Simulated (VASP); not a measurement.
# ZrW2 (Fd-3m) in VASP: relaxation of cell and atoms with PBE+D3(BJ)

Aim: the relaxation of cell and atoms of ZrW2 with PBE+D3(BJ).

Everything below comes from runs of VASP 6.6.1. Logs are shortened: lines on timing, memory, paths and dates and some standing lists are left out, and cuts for length are marked.

## (1) The crystal as given

It takes space group Fd-3m (No. 227, cubic). The conventional cell has a = 7.639 Å, b = 7.639 Å, c = 7.639 Å, α = 90.00°, β = 90.00°, γ = 90.00°. Zr (site symmetry -43m) is surrounded by 12 W at 3.17 Å and 4 Zr at 3.31 Å. W (site symmetry -3m) has 6 W at 2.70 Å as nearest neighbours.

The cell comes from a database or a generator and needn't be the stable form of this composition.

## (2) Relaxation of cell and atoms, PBE+D3(BJ)

Contents of INCAR:

```
PREC = Accurate
ENCUT = 600
EDIFF = 1E-6
ISMEAR = 0
SIGMA = 0.1
LREAL = False
LASPH = True
NELM = 100
ALGO = Normal
ISIF = 3
LWAVE = False
LCHARG = False
GGA = PE
IVDW = 12
IBRION = 2
NSW = 90
EDIFFG = -0.04
```

Contents of KPOINTS:

```
Automatic mesh
0
Gamma
  4 4 4
```

Contents of POSCAR:

```
ZrW2
1.0
    0.0000000000      3.8192672700      3.8192672700
    3.8192672700      0.0000000000      3.8192672700
    3.8192672700      3.8192672700      0.0000000000
Zr W
2 4
Direct
    0.7500000000      0.7500000000      0.7500000000
    0.5000000000      0.5000000000      0.5000000000
    0.1250000000      0.6250000000      0.1250000000
    0.1250000000      0.1250000000      0.6250000000
    0.6250000000      0.1250000000      0.1250000000
    0.1250000000      0.1250000000      0.1250000000
```

Potentials or basis: VASP PAW PBE potentials, release 64 (Zr_sv, W_sv).

Command:

```console
$ cat potpaw_PBE.64/Zr_sv/POTCAR potpaw_PBE.64/W_sv/POTCAR > POTCAR
$ mpirun -np 1 vasp_std > vasp.out
```

OUTCAR:

```text
PREC = Accurate
   ENCUT = 600
   EDIFF = 1E-6
   ISMEAR = 0
   LREAL = False
   LASPH = True
   NELM = 100
   ISIF = 3
   GGA = PE
   IVDW = 12
   IBRION = 2
   NSW = 90
   EDIFFG = -0.04
 IVDW          = 12

 ion  position               nearest neighbor table
   1  0.750  0.750  0.750-   3 3.17   4 3.17   5 3.17   6 3.17   5 3.17   6 3.17   3 3.17   6 3.17
                             3 3.17   4 3.17   4 3.17   5 3.17   2 3.31   2 3.31   2 3.31   2 3.31
   2  0.500  0.500  0.500-   3 3.17   6 3.17   5 3.17   6 3.17   6 3.17   3 3.17   4 3.17   5 3.17
                             4 3.17   4 3.17   3 3.17   5 3.17   1 3.31   1 3.31   1 3.31   1 3.31
   3  0.125  0.625  0.125-   6 2.70   4 2.70   4 2.70   5 2.70   6 2.70   5 2.70   1 3.17   1 3.17
                             2 3.17   2 3.17   1 3.17   2 3.17
   4  0.125  0.125  0.625-   6 2.70   3 2.70   5 2.70   6 2.70   3 2.70   5 2.70   1 3.17   2 3.17
                             2 3.17   1 3.17   2 3.17   1 3.17
   5  0.625  0.125  0.125-   6 2.70   4 2.70   3 2.70   3 2.70   4 2.70   6 2.70   2 3.17   1 3.17
                             1 3.17   2 3.17   1 3.17   2 3.17
   6  0.125  0.125  0.125-   3 2.70   4 2.70   5 2.70   4 2.70   3 2.70   5 2.70   2 3.17   1 3.17
                             2 3.17   1 3.17   2 3.17   1 3.17

  LATTYP: Found a face centered cubic cell.
 ALAT       =     7.6385345400

  Lattice vectors:

 A1 = (   0.0000000000,   3.8192672700,   3.8192672700)
 A2 = (   3.8192672700,   0.0000000000,   3.8192672700)
 A3 = (   3.8192672700,   3.8192672700,   0.0000000000)

Analysis of symmetry for initial positions (statically):
=====================================================================
 Subroutine PRICEL returns:
 Original cell was already a primitive cell.

 Routine SETGRP: Setting up the symmetry group for a
 face centered cubic supercell.

 Subroutine GETGRP returns: Found 48 space group operations
 (whereof 24 operations were pure point group operations)
 out of a pool of 48 trial point group operations.

The static configuration has the point symmetry T_d .
 The point group associated with its full space group is O_h .

Analysis of symmetry for dynamics (positions and initial velocities):
=====================================================================
 Subroutine PRICEL returns:
 Original cell was already a primitive cell.

 Routine SETGRP: Setting up the symmetry group for a
 face centered cubic supercell.

 Subroutine GETGRP returns: Found 48 space group operations
 (whereof 24 operations were pure point group operations)
 out of a pool of 48 trial point group operations.

The dynamic configuration has the point symmetry T_d .
[... 87 lines left out ...]
   LSORBIT =      F    spin-orbit coupling
   LASPH  =      T    aspherical Exc in radial PAW
   ENCUT  =  600.0 eV  44.10 Ry    6.64 a.u.  10.79 10.79 10.79*2*pi/ulx,y,z
   NELM   =    100;   NELMIN=  2; NELMDL= -5     # of ELM steps
   EDIFF  = 0.1E-05   stopping-criterion for ELM
   LREAL  =      F    real-space projection
   EDIFFG = -.4E-01   stopping-criterion for IOM
   NSW    =     90    number of steps for IOM
   IBRION =      2    ionic relax: 0-MD 1-quasi-New 2-CG
   NFREE  =      1    steps in history (QN), initial steepest desc. (CG)
   ISIF   =      3    stress and relaxation
   ISYM   =      2    0-nonsym 1-usesym 2-fastsym
   POTIM  = 0.5000    time-step for ionic-motion
   TEBEG  =    0.0;   TEEND  =   0.0 temperature during run
   PSTRESS=    0.0 pullay stress
   NELECT =      80.0000    total number of electrons
   NUPDOWN=      -1.0000    fix difference up-down
   EMIN   =  10.00;   EMAX   =-10.00  energy-range for DOS
   EFERMI =   0.00;   METHOD = LEGACY
   ISMEAR =     0;   SIGMA  =   0.10  broadening in eV -4-tet -1-fermi 0-gaus
   EFERMI_NEDOS =   21; number of points for ismear=-14 and -15
   IALGO  =     38    algorithm
   IMIX   =      4    mixing-type and parameters
     AMIX     =   0.40;   BMIX     =  1.00
     AMIX_MAG =   1.60;   BMIX_MAG =  1.00
  volume/ion in A,a.u.               =      18.57       125.32
  Fermi-wavevector in a.u.,A,eV,Ry     =   1.465935  2.770216 29.238458  2.148966
  Thomas-Fermi vector in A             =   2.581733
   LORBIT       =      0    0 simple, 1 ext, 2 COOP (PROOUT), +10 PAW based schemes
   GGA     = PE    functional components
   LHFCALC =     F    Hartree Fock is set to
   AEXX    =    0.0000 exact exchange contribution
   IVDW    =    12    specifies the selected vdW correction
   LEPSILON=     F    determine dielectric tensor
   LRPA    =     F    only Hartree local field effects (RPA)
 conjugate gradient relaxation of ions
 non-spin polarized calculation
 Gauss-broadening in eV      SIGMA  =   0.10
  energy-cutoff  :      600.00
  volume of cell :      111.42
 maximum number of plane-waves:      3733
 NGX is ok and might be reduce to    48
   NGX = 21   NGY = 21   NGZ = 21

--------------------------------------- Ionic step        1  -------------------------------------------

 number of electron      79.9999995 magnetization

 Free energy of the ion-electron system (eV)
  ---------------------------------------------------
  ext. energy  EPLUGINS =         0.00000000
  ---------------------------------------------------
  free energy    TOTEN  =       -69.84503364 eV

  energy without entropy =      -69.84372277  energy(sigma->0) =      -69.84437821

------------------------ aborting loop because EDIFF is reached ----------------------------------------

 Edisp (eV)   -3.69107

 E8    (eV) :    -1.8939
[... 35 lines left out ...]
--------------------------------------- Ionic step        2  -------------------------------------------

 number of electron      80.0000005 magnetization

 E-fermi :  10.6397     XC(G=0): -12.8893

 val. band max:       10.4297656293   @ k =  -0.2500   0.5000   0.2500
 cond. band min:      10.8174944754   @ k =   0.0000   0.0000   0.0000
 fundamental gap:      0.3877288461
 Fermi energy:        10.6396659969

 k-point     1 :       0.0000    0.0000    0.0000
  band No.  band energies     occupation
      1     -62.8164      2.00000
      2     -62.6245      2.00000
      3     -62.6245      2.00000
      4     -62.6245      2.00000
      5     -37.5743      2.00000
      6     -37.4871      2.00000
[... 440 lines left out ...]
--------------------------------------- Ionic step        3  -------------------------------------------

 number of electron      79.9999997 magnetization

 Free energy of the ion-electron system (eV)
  ---------------------------------------------------
  ext. energy  EPLUGINS =         0.00000000
  ---------------------------------------------------
  free energy    TOTEN  =       -69.80057205 eV

  energy without entropy =      -69.79966725  energy(sigma->0) =      -69.80011965

 E-fermi :   9.9262     XC(G=0): -12.6097

 val. band max:        9.7511670402   @ k =  -0.2500   0.5000   0.2500
 cond. band min:      10.0628565093   @ k =   0.0000   0.0000   0.0000
 fundamental gap:      0.3116894691
 Fermi energy:         9.9262023259

 k-point     1 :       0.0000    0.0000    0.0000
  band No.  band energies     occupation
      1     -63.5887      2.00000
      2     -63.4353      2.00000
      3     -63.4353      2.00000
      4     -63.4353      2.00000
      5     -38.4328      2.00000
      6     -38.3637      2.00000
[... 434 lines left out ...]
  FREE ENERGIE OF THE ION-ELECTRON SYSTEM (eV)
  ---------------------------------------------------
  free  energy   TOTEN  =       -73.5646772973 eV

  energy  without entropy=      -73.5637724947  energy(sigma->0) =      -73.56422490

 reached required accuracy - stopping structural energy minimisation
```

OSZICAR:

```text
N       E                     dE             d eps       ncg     rms          rms(c)
DAV:   1     0.116873551976E+04    0.11687E+04   -0.49275E+04   768   0.207E+03
DAV:   2     0.166796427663E+02   -0.11521E+04   -0.11236E+04   792   0.640E+02
DAV:   3    -0.688658559096E+02   -0.85545E+02   -0.81805E+02  1112   0.157E+02
DAV:   4    -0.729934838862E+02   -0.41276E+01   -0.40556E+01  1048   0.264E+01
[... 29 lines left out ...]
DAV:   6    -0.698005508065E+02   -0.49931E-02   -0.26412E-02  1056   0.681E-01    0.114E-01
DAV:   7    -0.698005807898E+02   -0.29983E-04   -0.81971E-04  1000   0.143E-01    0.676E-02
DAV:   8    -0.698005736059E+02    0.71839E-05   -0.84658E-05  1024   0.432E-02    0.766E-03
DAV:   9    -0.698005723974E+02    0.12085E-05   -0.33170E-06   760   0.916E-03    0.377E-03
DAV:  10    -0.698005720501E+02    0.34724E-06   -0.17988E-07   448   0.249E-03
   3 F= -.73564677E+02 E0= -.73564225E+02  d E =-.285778E-01
```

Wall time 3.4 min (1 thread of AMD EPYC 7R13 (Zen 3), shared host); peak memory 0.32 GiB.

Results:

| Property | Result |
| --- | --- |
| Free energy | -73.5647 eV |
| Relaxed volume | 18.22 Å³/atom |
| Relaxed cell | a = 5.367 Å, b = 5.367 Å, c = 5.367 Å, α = 60.00°, β = 60.00°, γ = 60.00° |
| Space group after relaxing (to 0.05 Å) | Fd-3m (No. 227) |
| Energy gained by relaxing | 4.8 meV/atom |
| Ionic steps | 3 |
| Pressure after relaxing | -0.1 GPa |
| Band gap on the k mesh | none (metal or under the smearing width) |
| Dispersion energy per atom | -0.627 eV |

Step by step:
```csv
step,energy change (eV),largest force (eV/Å),pressure (GPa),volume (Å³)
1,0.0000,0.0000,-4.23,111.42
2,0.1941,0.0000,13.33,103.70
3,-0.0286,0.0000,-0.09,109.34
```

Final structure:
```
CELL_PARAMETERS angstrom
0.00000 3.79532 3.79532
3.79532 0.00000 3.79532
3.79532 3.79532 0.00000
ATOMIC_POSITIONS crystal
Zr 0.75000 0.75000 0.75000
Zr 0.50000 0.50000 0.50000
W 0.12500 0.62500 0.12500
W 0.12500 0.12500 0.62500
W 0.62500 0.12500 0.12500
W 0.12500 0.12500 0.12500
```

Levels at points of the mesh, in eV from the Fermi level:
```
           k point  band 37  band 38  band 39  band 40  band 41  band 42  band 43  band 44
(0.00, 0.00, 0.00)     0.14     0.14     0.14     1.14     1.14     1.14     1.77     1.77
(0.50, 0.00, 0.00)    -1.29    -1.10    -0.86    -0.86     1.42     1.42     1.67     1.67
(0.50, 0.50, 0.00)    -1.32    -1.32    -1.26    -1.26    -0.32    -0.32     1.66     1.66
```

Caveat: pairwise dispersion overbinds metals, which lowers pressure and volume.
